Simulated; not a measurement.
A run of the program is set up as follows.

The input input.yaml:

```yaml
crystal:
  lattice:
    - [2.877, 0.0, 0.0]
    - [0.0, 2.877, 0.0]
    - [0.0, 0.0, 3.585]
  atoms:
    - { symbol: Pd, position: [0.5, 0.5, 0.5] }
    - { symbol: Mn, position: [0.0, 0.0, 0.0], spin: 4.0 }
hamiltonian:
  xc: rpbe
  pseudopotentials: { kind: paw }
magnetization:
  spin_polarized: true
kpoints:
  mp_grid: { grid: [9, 9, 8] }
scf:
  occupations: { method: fermi_dirac, width: 0.05 }
output:
  forces: true
  stress: true
relax:
  f_tol: 0.01
  max_steps: 40
  cell: { stress_tol: 0.05 }
```

Potentials or basis: built-in PAW.

Launch:

```bash
$ dft run input.yaml --threads 2 --pin off --max-ram 5632MiB --backend cpu --events-out ev --progress --plain --runs-dir out
```

(1) Predict the net moment.

(2) What does it give for the space group after relaxing (to 0.05 Å)?

## Answers

(1) 4.48 μB per cell.

(2) P4/mmm (No. 123).

The RPBE cell relaxation behind this (2 atoms in its input) took 11 s of wall time on 2 threads of Intel Xeon 6975P-C (Granite Rapids), with a peak memory of 0.43 GiB. The host was shared, so the time is rough. The program was a development build.
